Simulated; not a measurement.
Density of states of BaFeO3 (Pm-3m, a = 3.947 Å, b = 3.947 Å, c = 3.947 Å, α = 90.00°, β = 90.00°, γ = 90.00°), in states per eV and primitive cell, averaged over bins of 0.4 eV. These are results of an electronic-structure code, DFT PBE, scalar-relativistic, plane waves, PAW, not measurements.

Plane waves to 420 eV, a k mesh through Γ of 10×10×10 on the computed 5-atom cell and Gaussian smearing (0.10 eV); collinear spin from starting moments 0 3.03 0.17 0.17 0.17 μB.

The cell is relaxed at this level. The states (both spins) are summed by tetrahedra on a 15×15×15 mesh at the self-consistent density. Energies are bin centres; the table starts no lower than −8 eV and ends at 6 eV, or lower where the solved bands end.

It is a metal at this level.

```
E − E_F (eV) total O 2p down O 2p up Fe 3d down Fe 3d up O 2s up Ba 5p up
       -6.45   0.36       0.02     0.22        0.00      0.06     0.00      0.00
       -6.05   1.85       0.19     0.82        0.01      0.65     0.01      0.01
       -5.65   2.13       0.60     0.63        0.09      0.63     0.01      0.01
       -5.25   2.38       0.61     0.76        0.14      0.68     0.02      0.02
       -4.85   2.74       0.52     0.95        0.28      0.84     0.02      0.04
       -4.45   6.19       1.17     1.78        0.60      2.30     0.02      0.18
       -4.05   5.14       2.25     0.91        0.38      1.32     0.01      0.07
       -3.65   3.12       1.15     0.53        0.26      1.03     0.01      0.00
       -3.25   0.82       0.53     0.01        0.20      0.00     0.00      0.00
       -2.85   2.99       1.90     0.01        0.82      0.00     0.00      0.00
       -2.45   2.77       0.90     1.04        0.29      0.35     0.04      0.01
       -2.05   3.67       0.89     2.00        0.12      0.41     0.04      0.05
       -1.65   6.55       1.94     3.32        0.16      0.78     0.02      0.07
       -1.25   7.65       2.69     3.27        0.17      1.11     0.04      0.07
       -0.85   4.83       1.57     2.35        0.06      0.64     0.02      0.06
       -0.45   1.17       0.51     0.33        0.12      0.17     0.02      0.00
       -0.05   1.10       0.13     0.27        0.50      0.17     0.02      0.00
        0.35   1.77       0.29     0.30        0.91      0.21     0.02      0.00
        0.75   3.62       0.75     0.31        2.24      0.20     0.02      0.00
        1.15   4.16       0.92     0.31        2.58      0.19     0.01      0.00
        1.55   1.19       0.17     0.32        0.46      0.18     0.01      0.00
        1.95   1.02       0.15     0.33        0.33      0.18     0.00      0.00
        2.35   0.77       0.20     0.10        0.37      0.05     0.00      0.00
        2.75   0.59       0.22     0.00        0.34      0.00     0.00      0.00
        3.15   0.56       0.23     0.00        0.31      0.00     0.00      0.00
        3.55   0.54       0.24     0.00        0.29      0.00     0.00      0.00
        3.95   0.30       0.14     0.00        0.15      0.00     0.00      0.00
        4.35   0.00       0.00     0.00        0.00      0.00     0.00      0.00
        4.75   0.01       0.00     0.00        0.00      0.00     0.00      0.00
        5.15   0.17       0.00     0.00        0.00      0.00     0.00      0.00
        5.55   0.33       0.00     0.00        0.00      0.00     0.00      0.00
```

The columns after the total are the main Löwdin projections on the occupied valence shells of the potentials; 6 others are left out. The rest of the total lies in those, in shells that are empty in the free atom, which aren't projected, and between the atoms.

Spin-orbit coupling is left out, which matters for the bands of heavy elements. The cell holds one magnetic atom, so it can only be ferromagnetic; an antiferromagnetic order may lie lower.

Only this magnetic start was tried.

Symmetry holds off the tilts and polar distortions that many cubic perovskites undergo.

Cost: 1 run of about 1.1 core-minutes, on Arm Neoverse V2 (shared hosts).